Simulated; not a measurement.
# Nb2O5 (C2): further runs

The runs below take Nb2O5 through relaxation of cell and atoms, with revPBE+D4, revPBE+D3(BJ).

Everything below comes from runs of the program. Logs are shortened: lines on timing, memory, paths and dates and some standing lists are left out, and cuts for length are marked.

### Step 1. The structure

It takes space group C2 (No. 5, monoclinic). Conventional cell: a = 6.182 Å, b = 5.253 Å, c = 5.845 Å, α = 90.00°, β = 118.62°, γ = 90.00°. Around Nb (site symmetry 1) lie 5 O at 1.90 to 2.17 Å. O (site symmetry 1) has 2 Nb at 1.94 to 2.07 Å as nearest neighbours. O (site symmetry 1) has 2 Nb at 1.90 to 2.04 Å as nearest neighbours. O (site symmetry 2) has 4 Nb at 2.17 to 2.41 Å and 2 O at 2.36 Å as nearest neighbours.

The cell comes from a database or a generator and needn't be the stable form of this composition.

### Step 2. Relaxation of cell and atoms, revPBE+D4

The input, input.yaml:

```yaml
crystal:
  lattice:
    - [3.091102, -2.626306, 0.0]
    - [3.091102, 2.626306, 0.0]
    - [-2.800159, 0.0, 5.130743]
  atoms:
    - { symbol: Nb, position: [0.150302, 0.229092, 0.295059] }
    - { symbol: Nb, position: [0.770908, 0.849698, 0.704941] }
    - { symbol: O, position: [0.362684, 0.791066, 0.353734] }
    - { symbol: O, position: [0.762114, 0.88408, 0.036049] }
    - { symbol: O, position: [0.11592, 0.237886, 0.963951] }
    - { symbol: O, position: [0.208934, 0.637316, 0.646266] }
    - { symbol: O, position: [0.71714, 0.28286, 0.5] }
hamiltonian:
  xc: revpbe
  pseudopotentials: { kind: paw }
  dispersion: d4
kpoints:
  mp_grid: { grid: [7, 7, 5] }
scf:
  occupations: { method: fermi_dirac, width: 0.05 }
output:
  forces: true
  stress: true
  eigenvalues: true
relax:
  f_tol: 0.01
  max_steps: 40
  cell: { stress_tol: 0.05 }
```

Potentials or basis: built-in PAW.

Started as:

```bash
$ dft run input.yaml --threads 4 --pin off --max-ram 11264MiB --backend cpu --events-out ev --progress --plain --runs-dir out
```

Log:

```text
Warning: RAYON_NUM_THREADS=4 ignored (pool sized by the plan → 4); use --threads N
Engine: dft, x86_64-unknown-linux-gnu
Pseudopotentials: kind: paw
Pseudopotential: Nb, paw, valence charge 13, recommended cutoff 420 eV (normal), Nb.paw
Pseudopotential: O, paw, valence charge 6, recommended cutoff 420 eV (normal), O.paw
Functional definition: revPBE
  parameter kappa = 1.245
  parameter beta = 0.06672455060314922
  exchange = pbe_x(kappa = kappa, mu = beta*pi^2/3)
  correlation = pbe_c(beta = beta)
Crystal: 7 atoms, lattice volume = 83.305 Å³
Basis set: ecut = 420 eV, 1649 PW (Γ), exchange–correlation on 60×60×80 points (8 copies of the dense FFT grid, shifted against one another)
Bands: 35, of which v1, the nominal top of the filled ones, is band 28 counted from 1 (27 counted from 0)
Symmetry: 2 space group operations
Space group: C2 (ITA 5), of the structure as read, at distance tolerance 4.4e-5 Å
k-points: 72 of 245 (time reversal used)
Non-local potential: Nb, projectors of the file, l = 0: 3, l = 1: 2, l = 2: 2, l = 3: 1
Non-local potential: O, projectors of the file, l = 0: 2, l = 1: 2, l = 2: 1
PAW form: soft (Blöchl's): semilocal exchange-correlation on the pseudo side does not see the compensation charge
PAW frozen core: Nb, regenerated for the run's functional, and the local potential with it (the file was generated under x = pbe(κ = 0.804, μ = 0.2195149727645171), c = pbe(β = 0.06672455060314922))
PAW frozen core: O, regenerated for the run's functional, and the local potential with it (the file was generated under x = pbe(κ = 0.804, μ = 0.2195149727645171), c = pbe(β = 0.06672455060314922))
PAW one-centre angular grid: Nb, 590 points (default); XC on 64 Gauss nodes
PAW one-centre angular grid: O, 110 points (default); XC on 64 Gauss nodes
Initial density: superposition of atomic densities (neutral atoms: chi_scale 0, normalization atom), corrected by the library's trained network
Initial wavefunctions: pseudopotential atomic-orbital guess
Functional: x = revpbe(κ = 1.245, μ = 0.2195149727645171), c = pbe(β = 0.06672455060314922)
SCF iter   1: F=—  HF=-11964.217792 eV  |F-HF|=—  |Δ(HF+E_count)|=         —  Δρ=7.79e-3  dr2=2.57e-2  ethr=1.77e-3  ⟨swp⟩=6.0  Hψ=10441  notcnv=0
preconditioner: auto → Resta (q_TF=auto, 2.554 Å⁻¹)  ε∞=7.3  [insulator: Δε(μ)=1.954 eV  Ē_g=10.231 eV  σ=0.050 eV  W_gap=1.00  n_scr=28 (ndim 8)  ℏωp=25.7 eV  f_vac=0.060  D(μ)=0.00/eV (n_scr^D=0)  ε∞_Penn≈7.3]
SCF iter   2: F=—  HF=-11964.219619 eV  |F-HF|=—  |Δ(HF+E_count)|=   1.83e-3  Δρ=4.17e-3  dr2=7.62e-3  ethr=4.60e-5  ⟨swp⟩=2.5  Hψ=4233  notcnv=0
SCF iter   3: F=—  HF=-11964.221880 eV  |F-HF|=—  |Δ(HF+E_count)|=   2.26e-3  Δρ=2.45e-3  dr2=5.33e-3  ethr=1.36e-5  ⟨swp⟩=2.0  Hψ=3710  notcnv=0
SCF iter   4: F=—  HF=-11964.221446 eV  |F-HF|=—  |Δ(HF+E_count)|=   4.34e-4  Δρ=5.02e-4  dr2=2.87e-4  ethr=9.51e-6  ⟨swp⟩=2.0  Hψ=3387  notcnv=0
SCF iter   5: F=—  HF=-11964.221697 eV  |F-HF|=—  |Δ(HF+E_count)|=   2.50e-4  Δρ=3.93e-4  dr2=1.28e-4  ethr=5.12e-7  ⟨swp⟩=2.0  Hψ=3835  notcnv=0
SCF iter   6: F=—  HF=-11964.221716 eV  |F-HF|=—  |Δ(HF+E_count)|=   1.94e-5  Δρ=1.42e-4  dr2=1.67e-5  ethr=2.28e-7  ⟨swp⟩=2.0  Hψ=3737  notcnv=0
SCF iter   7: F=—  HF=-11964.221735 eV  |F-HF|=—  |Δ(HF+E_count)|=   1.89e-5  Δρ=4.29e-5  dr2=1.75e-6  ethr=2.98e-8  ⟨swp⟩=2.0  Hψ=3688  notcnv=0
SCF iter   8: F=—  HF=-11964.221740 eV  |F-HF|=—  |Δ(HF+E_count)|=   4.78e-6  Δρ=3.79e-5  dr2=1.10e-6  ethr=3.13e-9  ⟨swp⟩=2.0  Hψ=3832  notcnv=0
SCF iter   9: F=-11964.221740 eV  HF=-11964.221740 eV  |F-HF|=1.45e-7  |Δ(HF+E_count)|=   1.24e-7  Δρ=9.58e-6  dr2=7.98e-8  ethr=1.79e-10  ⟨swp⟩=7.0  Hψ=11294  notcnv=0
SCF 1 converged in 9 iterations: F = -11964.221740 eV  dr2 = 7.98e-8
relax step   1: F+E_penalty+E_count = -11964.22174027 eV  Δ(F+E_penalty+E_count) = +0.000e0 eV  max|allowed force component| = 5.526e-1 eV/Å  Δτ_max = 0.0000 Å  P = -8.485 GPa  Ω = 83.305 Å³  (9 SCF iters, dr2 threshold 1.00e-7 eV, accepted)
Crystal: 7 atoms, lattice volume = 79.057 Å³
[... 150 lines left out ...]
SCF iter   4: F=—  HF=-11964.318608 eV  |F-HF|=—  |Δ(HF+E_count)|=   2.74e-7  Δρ=9.53e-6  dr2=4.92e-8  ethr=4.46e-9  ⟨swp⟩=2.9  Hψ=4752  notcnv=0
SCF iter   5: F=—  HF=-11964.318608 eV  |F-HF|=—  |Δ(HF+E_count)|=   6.44e-8  Δρ=4.60e-6  dr2=1.64e-8  ethr=1.39e-11  ⟨swp⟩=5.0  Hψ=9711  notcnv=0
SCF iter   6: F=-11964.318608 eV  HF=-11964.318608 eV  |F-HF|=4.44e-10  |Δ(HF+E_count)|=   2.35e-9  Δρ=2.12e-6  dr2=3.42e-9  ethr=1.39e-11  ⟨swp⟩=4.5  Hψ=8340  notcnv=0
SCF 14 converged in 6 iterations: F = -11964.318608 eV  dr2 = 3.42e-9
relax step  14: F+E_penalty+E_count = -11964.31860824 eV  Δ(F+E_penalty+E_count) = -3.108e-4 eV  max|allowed force component| = 2.303e-4 eV/Å  Δτ_max = 0.0012 Å  P = -0.004 GPa  Ω = 78.877 Å³  energy of the carried Pulay correction = +2.948e-4 eV  (6 SCF iters, dr2 threshold 7.77e-9 eV, accepted)
iter 1 solved again at ethr=4.04e-8 eV; its pass at ethr=3.10e-3 eV (dr2=2.26e-5 eV) is discarded
SCF iter   1: F=—  HF=-11964.318284 eV  |F-HF|=—  |Δ(HF+E_count)|=         —  Δρ=1.10e-5  dr2=1.71e-8  ethr=4.04e-8  ⟨swp⟩=4.2  Hψ=18226  notcnv=0
preconditioner: auto → Resta (q_TF=auto, 2.577 Å⁻¹)  ε∞=7.3  [insulator: Δε(μ)=2.017 eV  Ē_g=10.575 eV  σ=0.050 eV  W_gap=1.00  n_scr=28 (ndim 8)  ℏωp=26.4 eV  f_vac=0.054  D(μ)=0.00/eV (n_scr^D=0)  ε∞_Penn≈7.3]
SCF iter   2: F=—  HF=-11964.318275 eV  |F-HF|=—  |Δ(HF+E_count)|=   8.42e-6  Δρ=5.38e-6  dr2=5.58e-9  ethr=3.05e-11  ⟨swp⟩=2.9  Hψ=5291  notcnv=0
SCF iter   3: F=—  HF=-11964.318275 eV  |F-HF|=—  |Δ(HF+E_count)|=   8.52e-9  Δρ=2.57e-6  dr2=1.19e-9  ethr=9.96e-12  ⟨swp⟩=2.0  Hψ=3552  notcnv=0
SCF iter   4: F=—  HF=-11964.318275 eV  |F-HF|=—  |Δ(HF+E_count)|=   2.91e-9  Δρ=4.05e-7  dr2=1.61e-10  ethr=2.12e-12  ⟨swp⟩=2.0  Hψ=3960  notcnv=0
SCF iter   5: F=-11964.318275 eV  HF=-11964.318275 eV  |F-HF|=2.55e-11  |Δ(HF+E_count)|=  1.44e-10  Δρ=2.43e-7  dr2=6.51e-11  ethr=1.00e-12  ⟨swp⟩=5.8  Hψ=9054  notcnv=0
SCF 15 converged in 5 iterations: F = -11964.318275 eV  dr2 = 6.51e-11
relax step  15: F+E_penalty+E_count = -11964.31827517 eV  Δ(F+E_penalty+E_count) = +3.331e-4 eV  max|allowed force component| = 2.272e-4 eV/Å  Δτ_max = 0.0000 Å  P = -0.007 GPa  Ω = 78.877 Å³  stress off target by 1.14e-2 GPa  SCF on the basis re-selected at this cell (its energy is not comparable with the rows above)  (5 SCF iters)
basis re-selected at this cell: Δ(F+E_penalty+E_count) = +3.331e-4 eV, ΔP = -0.002 GPa vs the last step (what re-selecting the basis moved, of the pressure what is left beyond the Pulay correction that the steps carried, after the strain that the cell walked since its last selection, with what the two solves' SCF thresholds leave and, on support functions, any second-order correction that the steps lacked; it is no measure of the basis error at this ecutwfc). This SCF's stress stands 1.14e-2 GPa from its target on what of the cell is left free (relax.cell.stress_tol is 5.00e-2 GPa) and its largest allowed force component is 2.27e-4 eV/Å (relax.f_tol is 1.00e-2 eV/Å): within both
SCF converged after 5 iterations
Free energy (F): -11964.318275 eV
Harris-Foulkes:  -11964.318275 eV  (|F-HF|=2.55e-11)
Internal energy: -11964.318275 eV  (E = F + TS)
E sigma→0 (E₀):  -11964.318275 eV
Fermi energy:    11.323727 eV
--- Per-component energies (eV) ---
  E_band       = -285.367425
  E_kinetic    = 1665.568438
  E_local      = -3545.959222  (includes V_loc(G=0)·N_el)
  E_nonlocal   = 466.242933
  E_hartree    = 1206.234236
  E_xc         = -722.471363
  E_vxc        = -898.096042  (∫ρ·V_xc dr)
  E_paw        = -6947.653921  (= ΣΔE_a)
  E_vpaw       = -385.603914  (= ΣTr[D̂ρ^β])
  E_aug_tail   = 0.012106  (compensation charges beyond the density's cutoff)
  E_ewald      = -4083.265303
  E_disp       = -2.825027  (pairwise vdW)
  E_core_change = -0.201152  (= ΣΔE_core)
  E_smearing   = -0.000000  (= −TS)
  E_closure    = -0.000000  (closes the sum)
  Σ components = -11964.318275   (vs F -11964.318275, Δ=0.00e0)
--- Forces (eV/Å), atoms counted from 1 ---
  atom   1  Nb    -0.00000963    -0.00002058     0.00008175
  atom   2  Nb     0.00000963    -0.00002058    -0.00008175
  atom   3  O     -0.00022715    -0.00003981     0.00009473
  atom   4  O     -0.00017673    -0.00003343     0.00005214
  atom   5  O      0.00017673    -0.00003343    -0.00005214
  atom   6  O      0.00022715    -0.00003981    -0.00009473
  atom   7  O      0.00000000     0.00017949     0.00000000
  max |Σ_I F_I| component: 8.15e-6 eV/Å
--- Stress (GPa, compression-positive) ---
       -0.010248      -0.000000       0.003775
       -0.000000      -0.010564      -0.000000
        0.003775      -0.000000       0.000540
  P = ⅓ Tr σ = -0.0068 GPa (-0.068 kbar)
--- Band table (eV; the first three rows and the last of 72) ---
  k-point 0: bands = ["-45.0463", "-44.9838", "-21.5857", "-21.2978", "-21.1136", "-21.1133", "-21.0210", "-20.8922", "-8.4972", "-6.7048", "-6.6219", "-6.2951", "-6.2048", "4.4811", "4.7447", "5.1394", "5.5880", "6.5779", "6.6503", "6.7985", "7.5070", "7.6129", "7.8963", "8.3608", "8.5119", "8.8725", "9.2383", "10.3453", "13.4539", "13.6508", "13.8678", "14.4018", "14.6551", "15.4361", "15.8067"]
  k-point 1: bands = ["-45.0404", "-44.9898", "-21.5382", "-21.3034", "-21.1659", "-21.0691", "-21.0193", "-20.9337", "-8.3603", "-6.7337", "-6.6495", "-6.4436", "-6.1689", "4.4963", "4.8556", "5.0046", "5.8117", "6.1791", "6.6765", "6.9677", "7.3112", "7.4917", "8.1970", "8.4239", "8.6532", "8.8201", "9.3439", "10.1845", "13.3119", "13.5822", "14.1909", "14.5569", "14.6961", "15.2561", "15.7711"]
  k-point 2: bands = ["-45.0249", "-45.0055", "-21.4286", "-21.3088", "-21.2294", "-21.0687", "-21.0189", "-20.9845", "-8.0684", "-6.9023", "-6.6891", "-6.6247", "-6.1227", "4.5907", "4.8897", "5.0182", "5.7346", "6.0491", "6.5355", "6.8915", "7.3433", "7.7945", "8.2718", "8.5371", "8.5982", "9.0857", "9.3997", "9.7370", "13.5951", "13.6947", "14.0145", "14.5805", "14.8532", "15.2071", "15.8027"]
  k-point 71: bands = ["-45.0317", "-44.9911", "-21.5140", "-21.3940", "-21.2188", "-21.1408", "-21.0291", "-20.9676", "-7.1913", "-6.8276", "-6.7838", "-6.5933", "-6.2348", "4.6450", "4.7343", "5.2906", "5.5626", "5.9884", "6.4715", "7.0044", "7.2081", "7.7135", "8.2272", "8.3941", "8.6717", "9.1682", "9.7618", "9.9532", "12.6611", "12.9754", "13.3153", "14.1530", "14.6328", "15.4916", "15.7695"]
--- Relaxed structure (12 steps of the walk, 11 accepted, 3 SCFs on fresh bases) ---
  F+E_penalty+E_count = -11964.31827517 eV   max|allowed force component| = 2.272e-4 eV/Å   (the final SCF, on the basis selected at the relaxed cell)
  cell:  # Å, volume = 78.8773 Å³
    - [3.027526178053725, -2.5649582443962906, 0.0228576522813265]
    - [3.027526178053725, 2.5649582443962906, 0.022857652281326486]
    - [-2.7046270022062977, -1.6086218192345897e-17, 5.058297113743151]
  atoms:
    - { symbol: Nb, position: [0.14855008322932778, 0.23083979123929094, 0.2931342134245818] }
    - { symbol: Nb, position: [0.769160208760709, 0.851449916770672, 0.7068657865754181] }
    - { symbol: O, position: [0.3650773235753535, 0.7874905547707989, 0.3502911119103652] }
    - { symbol: O, position: [0.7589916215291633, 0.8865546565782564, 0.03885951987053035] }
    - { symbol: O, position: [0.11344534342174345, 0.24100837847083662, 0.9611404801294696] }
    - { symbol: O, position: [0.21250944522920118, 0.6349226764246466, 0.6497088880896349] }
    - { symbol: O, position: [0.7202679742545017, 0.2797320257454984, 0.5000000000000001] }
```

It took 44 s on 4 threads of Intel Xeon 6975P-C (Granite Rapids), shared host; peak memory 0.52 GiB.

What came out:

```
Free energy                            : -11964.3183 eV
Relaxed volume                         : 11.27 Å³/atom
Relaxed cell                           : a = 3.968 Å, b = 3.968 Å, c = 5.736 Å, α = 110.77°, β = 110.77°, γ = 80.54°
Space group after relaxing (to 0.05 Å) : C2 (No. 5)
Energy gained by relaxing              : 13.8 meV/atom
Ionic steps                            : 14
Pressure after relaxing                : 0.0 GPa
Band gap on the k mesh                 : 2.02 eV, indirect (least direct gap 2.58 eV)
```

The path:
```tsv
step	energy change (eV)	largest force (eV/Å)	volume (Å³)
1	0.0000	0.6476	83.30
2	-0.0984	0.3077	79.06
3	-0.1048	0.1712	79.66
4	-0.1063	0.0347	79.67
5	-0.1072	0.0373	79.51
6	-0.1075	0.0099	79.50
7	-0.1076	0.0046	79.47
8	-0.0958	0.0046	79.47
9	-0.0980	0.0100	79.06
10	-0.0983	0.0055	79.01
11	-0.0985	0.0038	78.95
12	-0.0966	0.0038	78.95
13	-0.0969	0.0002	78.88
14	-0.0965	0.0002	78.88
```

Final structure:
```cif
data_structure
_symmetry_space_group_name_H-M 'P 1'
_symmetry_Int_Tables_number 1
_cell_length_a 3.9681
_cell_length_b 3.9681
_cell_length_c 5.7360
_cell_angle_alpha 110.774
_cell_angle_beta 110.774
_cell_angle_gamma 80.542
_cell_volume 78.88
loop_
_atom_site_label
_atom_site_type_symbol
_atom_site_fract_x
_atom_site_fract_y
_atom_site_fract_z
_atom_site_occupancy
Nb1 Nb 0.14855 0.23084 0.29313 1
Nb2 Nb 0.76916 0.85145 0.70687 1
O1 O 0.36508 0.78749 0.35029 1
O2 O 0.75899 0.88655 0.03886 1
O3 O 0.11345 0.24101 0.96114 1
O4 O 0.21251 0.63492 0.64971 1
O5 O 0.72027 0.27973 0.50000 1
```

Levels at points of the mesh, in eV from the valence-band top:
```tsv
k point	band 24	band 25	band 26	band 27	band 28	band 29	band 30	band 31	band 32	band 33
(0.00, 0.00, 0.00)	-1.98	-1.83	-1.47	-1.11	0.00	3.11	3.31	3.52	4.06	4.31
```

Caveat: odd divisions of the mesh miss points on the zone boundary, where band edges often lie, so the gap on the mesh can be too wide; the plane-wave basis is chosen anew once the cell has moved, so the energies of steps on either side of that aren't comparable; the pressure holds a Pulay correction of +0.7 GPa for the finite cutoff; the PAW data sets come from PBE, with cores solved anew for the run's functional, which leaves a small shift of forces and pressure. A k mesh can miss the band edges.

[end of part 1 of 2]
